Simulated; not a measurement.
Crystal: NiTe2 (Melonite).

```
CELL_PARAMETERS angstrom
3.86100 0.00000 0.00000
-1.93050 3.34372 0.00000
0.00000 0.00000 5.29700
ATOMIC_POSITIONS crystal
Te 0.66667 0.33333 0.75000
Te 0.33333 0.66667 0.25000
Ni 0.00000 0.00000 0.00000
```

Base run:

| Property | Result |
| --- | --- |
| Program | unnamed code |
| Functional | PBEsol |
| Potentials or basis | built-in PAW |
| Cutoff | 420 eV (not typed: the program's choice for these potentials) |
| k mesh | 8 × 8 × 5 |
| Occupations | fermi-dirac, width 0.05 eV |
| Spin | collinear spin, ferromagnetic start |
| Starting moments | [0.0, 0.0, 1.0] μB |
| Hubbard terms | Ni d U = 6 eV |

Its results: band gap on the k mesh none (metal or under the smearing width); pressure -2.9 GPa; net moment 0.33 μB per cell; largest force 0.180 eV/Å.

Problem. The run is repeated on the same cell with these changes: hubbard terms from Ni d U = 6 eV to none; hubbard projectors from ortho-atomic (the default) to none. What comes out?

Solution. Band gap on the k mesh none (metal or under the smearing width); pressure -3.1 GPa; net moment 0.00 μB per cell; largest force 0.221 eV/Å.

Caveats: spin-orbit coupling is left out, which moves the levels of the heavy elements; the PAW data sets come from PBE, with cores solved anew for the run's functional, which leaves a small shift of forces and pressure; the magnetic or orbital state may not be the lowest (some runs); the U is typed as a test and isn't derived for this compound (some runs); the starting moments weren't kept (some runs).

Wall times with 3 atoms in the input: PBEsol band structure, 24 s; PBEsol+U band structure, 31 s. They ran on 2 threads of Intel Xeon Platinum 8259CL (Skylake/Cascade Lake). Launch command: `dft run input.yaml --threads 2 --pin off --max-ram 5632MiB --backend cpu --events-out ev --progress --plain --runs-dir out`. The times give a sense of scale, and aren't a controlled comparison. The hosts were shared, and the program was a development build.
